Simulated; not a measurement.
A plane-wave DFT run (scalar-relativistic PAW potentials unless the input names others): input and command.

```yaml
crystal:
  lattice:
    - [4.0831207706, 0.0, 0.0]
    - [-2.0415603853, 3.536086314, 0.0]
    - [0.0, 0.0, 7.0622815025]
  atoms:
    - { symbol: Cd, position: [0.0, 0.0, 0.4824854657] }
    - { symbol: Cd, position: [0.3333333333, 0.6666666667, 0.0040347263] }
    - { symbol: Se, position: [0.3333333333, 0.6666666667, 0.6334412126] }
    - { symbol: S, position: [0.0, 0.0, 0.1280375954] }
basis:
  ecutwfc: 420
kpoints:
  mp_grid: { grid: [1, 1, 1] }
hamiltonian:
  xc: pbesol
scf:
  occupations: { method: gaussian, width: 0.02 }
  max_iter: 60
output:
  forces: true
  eigenvalues: true
  stress: true
```

```bash
dft run input.yaml --threads 1 --pin off --max-ram 2560MiB --backend cpu --events-out ev --progress --plain --runs-dir out
```

Abridged log:
```
Basis set: ecut = 420 eV, 1979 PW (Γ), exchange–correlation on 60×60×96 points (8 copies of the dense FFT grid, shifted against one another)
Bands: 38, of which v1, the nominal top of the filled ones, is band 31 counted from 1 (30 counted from 0)
Symmetry: 6 space group operations
k-points: 1
SCF iter   1: F=—  HF=-22667.959548 eV  |F-HF|=—  |Δ(HF+E_count)|=         —  Δρ=3.94e-2  dr2=2.58e0  ethr=1.77e-3  ⟨swp⟩=7.0  Hψ=153  notcnv=0
SCF iter   2: F=—  HF=-22667.258148 eV  |F-HF|=—  |Δ(HF+E_count)|=   7.01e-1  Δρ=1.95e-2  dr2=6.08e-1  ethr=1.77e-3  ⟨swp⟩=3.0  Hψ=70  notcnv=0  defer=2
SCF iter   3: F=—  HF=-22667.227908 eV  |F-HF|=—  |Δ(HF+E_count)|=   3.02e-2  Δρ=3.70e-2  dr2=4.81e0  ethr=9.81e-4  ⟨swp⟩=5.0  Hψ=155  notcnv=0  defer=1  recentre
automatic band count: iteration 3 solves 36 bands in place of 38: the levels show a gap, and the empty bands left out lie too high to hold charge; the band table lists the bands solved (type scf.n_extra_bands for more)
automatic band count: iteration 3 solves 38 bands in place of 36: the fill leaves degenerate levels part filled, so the SCF keeps every band
SCF iter   4: F=—  HF=-22667.171285 eV  |F-HF|=—  |Δ(HF+E_count)|=   5.66e-2  Δρ=1.18e-2  dr2=2.48e-1  ethr=9.81e-4  ⟨swp⟩=2.0  Hψ=50  notcnv=0  defer=2
SCF iter   5: F=—  HF=-22667.142568 eV  |F-HF|=—  |Δ(HF+E_count)|=   2.87e-2  Δρ=6.22e-3  dr2=8.04e-2  ethr=4.01e-4  ⟨swp⟩=2.0  Hψ=47  notcnv=0  defer=2
SCF iter   6: F=—  HF=-22667.147741 eV  |F-HF|=—  |Δ(HF+E_count)|=   5.17e-3  Δρ=3.83e-3  dr2=4.48e-2  ethr=1.30e-4  ⟨swp⟩=2.0  Hψ=40  notcnv=0  defer=2
SCF iter   7: F=—  HF=-22667.147605 eV  |F-HF|=—  |Δ(HF+E_count)|=   1.36e-4  Δρ=3.14e-3  dr2=3.41e-2  ethr=7.23e-5  ⟨swp⟩=2.0  Hψ=40  notcnv=0  defer=2
SCF iter   8: F=—  HF=-22667.146289 eV  |F-HF|=—  |Δ(HF+E_count)|=   1.32e-3  Δρ=2.67e-3  dr2=2.48e-2  ethr=5.51e-5  ⟨swp⟩=1.0  Hψ=36  notcnv=0  defer=2
   ...
SCF iter  10: F=—  HF=-22667.143868 eV  |F-HF|=—  |Δ(HF+E_count)|=   6.15e-4  Δρ=2.73e-4  dr2=1.46e-4  ethr=1.46e-5  ⟨swp⟩=2.0  Hψ=38  notcnv=0  defer=2
SCF iter  11: F=—  HF=-22667.144068 eV  |F-HF|=—  |Δ(HF+E_count)|=   2.00e-4  Δρ=6.35e-4  dr2=1.32e-3  ethr=2.35e-7  ⟨swp⟩=2.0  Hψ=42  notcnv=0  defer=2
SCF iter  12: F=—  HF=-22667.144022 eV  |F-HF|=—  |Δ(HF+E_count)|=   4.67e-5  Δρ=4.50e-4  dr2=6.13e-4  ethr=2.35e-7  ⟨swp⟩=2.0  Hψ=42  notcnv=0  defer=2
SCF iter  13: F=—  HF=-22667.144011 eV  |F-HF|=—  |Δ(HF+E_count)|=   1.04e-5  Δρ=6.33e-5  dr2=1.12e-5  ethr=2.35e-7  ⟨swp⟩=1.0  Hψ=36  notcnv=0  defer=2
SCF iter  14: F=—  HF=-22667.144008 eV  |F-HF|=—  |Δ(HF+E_count)|=   2.77e-6  Δρ=1.08e-5  dr2=5.04e-7  ethr=1.80e-8  ⟨swp⟩=1.0  Hψ=38  notcnv=0  defer=2
SCF iter  15: F=—  HF=-22667.144008 eV  |F-HF|=—  |Δ(HF+E_count)|=   3.37e-8  Δρ=1.06e-5  dr2=2.78e-7  ethr=8.13e-10  ⟨swp⟩=1.0  Hψ=36  notcnv=0  defer=2
SCF iter  16: F=—  HF=-22667.144008 eV  |F-HF|=—  |Δ(HF+E_count)|=   1.02e-8  Δρ=9.27e-6  dr2=2.21e-7  ethr=4.49e-10  ⟨swp⟩=1.0  Hψ=36  notcnv=0  defer=2
SCF iter  17: F=-22667.144008 eV  HF=-22667.144008 eV  |F-HF|=1.57e-8  |Δ(HF+E_count)|=   2.17e-9  Δρ=3.02e-6  dr2=2.41e-8  ethr=1.61e-10  ⟨swp⟩=7.0  Hψ=121  notcnv=0
SCF 1 converged in 17 iterations: F = -22667.144008 eV  dr2 = 2.41e-8
SCF converged after 17 iterations
Free energy (F): -22667.144008 eV
Harris-Foulkes:  -22667.144008 eV  (|F-HF|=1.57e-8)
Internal energy: -22667.136149 eV  (E = F + TS)
E sigma→0 (E₀):  -22667.140079 eV
Entropy (-TS):   -0.007860 eV (-1.965 meV/atom)
Fermi energy:    8.812054 eV
--- Forces (eV/Å), atoms counted from 1 ---
  atom   1  Cd     0.00000000     0.00000000    -2.83836078
  atom   2  Cd     0.00000000     0.00000000    -2.21062707
  atom   3  Se     0.00000000     0.00000000     2.78104684
  atom   4  S      0.00000000     0.00000000     2.26793135
--- Stress (GPa, compression-positive) ---
       28.700094       0.000000       0.000000
        0.000000      28.700094       0.000000
        0.000000       0.000000      11.872751
  P = ⅓ Tr σ = 23.0910 GPa (230.910 kbar)
```

Task: What should be changed?

Result: The fault is one k-point for a small cell (kpoints.mp_grid.grid: [6, 6, 4] → [1, 1, 1], the first being the value of the sound run). Setting it back cures it. The run converged all the same, with an energy at zero smearing 3.1 eV/atom above the reference's, pressure 23.09 GPa, largest force 2.838 eV/Å, gap on the mesh 0.05 eV, so convergence alone doesn't show that an input is right. A reference run on usual settings, whose relaxation ended at this geometry, converged, and the end of its own relaxation has pressure 1.86 GPa, largest force 0.004 eV/Å, gap on the mesh 0.55 eV (its cell was held, or driven to that pressure on purpose).

It took 1.1 s on 1 thread of Arm Neoverse V2, with other jobs on the host, peak memory 0.3 GiB.